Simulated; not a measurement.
Theory: DFT PBE, scalar-relativistic, plane waves, PAW. All cells share a 420 eV cutoff and Γ-centred k meshes spaced at most about 0.3 Å⁻¹ (about 0.25 or finer for metals, 2π included). No spin polarisation.

These are static total energies at zero pressure.

Compare these two cells of Al₂Cu, each relaxed at this level.

A.

```xyz
3
Lattice="-1.3911 1.3911 5.6892 1.3911 -1.3911 5.6892 1.3911 1.3911 -5.6892" Properties=species:S:1:pos:R:3 pbc="T T T"
Al    0.0000    0.0000    7.4480
Al    0.0000    0.0000    3.9304
Cu    0.0000    0.0000    0.0000
```

B.

```xyz
6
Lattice="-3.0260 3.0260 2.4422 3.0260 -3.0260 2.4422 3.0260 3.0260 -2.4422" Properties=species:S:1:pos:R:3 pbc="T T T"
Al    0.9607    2.0653    2.4422
Al    0.9607    3.9867    0.0000
Al    2.0653   -0.9607    2.4422
Al    2.0653    0.9607    0.0000
Cu    0.0000    0.0000    1.2211
Cu    0.0000    0.0000    3.6632
```

Problem. Which form is favoured at zero pressure, and by what margin per atom?

Solution. B is lower, by 70 meV/atom. A has Al and Cu ordered on fcc sites, space group I4/mmm (No. 139), 14.7 Å³/atom and no gap on its mesh; B has space group I4/mcm (No. 140), 14.9 Å³/atom and no gap. Counting all near atoms (those within 1.25 times the shortest distance at each site), A has Al 12, Cu 12 and B has Al 15, Cu 10. In A, Al has 4 Cu at 2.64 Å and 8 Al at 2.78–2.93 Å; Cu has 8 Al at 2.64 Å and 4 Cu at 2.78 Å. In B, Al is surrounded by 4 Cu at 2.58 Å, 1 Al at 2.72 Å, 2 Al at 2.90 Å and 8 Al at 3.11–3.22 Å; Cu is surrounded by 2 Cu at 2.44 Å and 8 Al at 2.58 Å. Origin: A, invented; B, reached from a cell as deposited in COD, among other starts. The lowest form computed isn't among them: it has the fluorite type, space group Fm-3m (No. 225), 16.1 Å³/atom, is reached from a Materials Project cell (its symmetry changed) and lies 23 meV/atom below the best shown.

Cells relaxed within their symmetry can be saddle points. Some candidate types were left out of the draw beforehand, so a known form may be missing.

B's advantage over A doesn't come from denser packing or more Al–Cu contacts: it has the larger volume per atom, and Cu has eight Al neighbours in both. Ordering on fcc sites forces atoms of different size onto one lattice, whereas B shortens the Al–Cu contacts from 2.64 to 2.58 Å and lets most Al–Al contacts lengthen. This suggests that relief of size mismatch and stronger Al sp–Cu hybridisation together outweigh the loss of close packing. The short Cu–Cu contacts in B are probably not decisive, since the fluorite type lies lower still without such chains.

That last ordering conflicts with experiment, where B's structure is the equilibrium θ phase and a fluorite-related structure is the metastable θ′ precipitate. The likely cause is the missing vibrational entropy, which favours θ on heating and can overturn a gap of 23 meV/atom. The result therefore supports B over the fcc ordering, but not the fluorite type as the equilibrium phase at ageing temperatures.
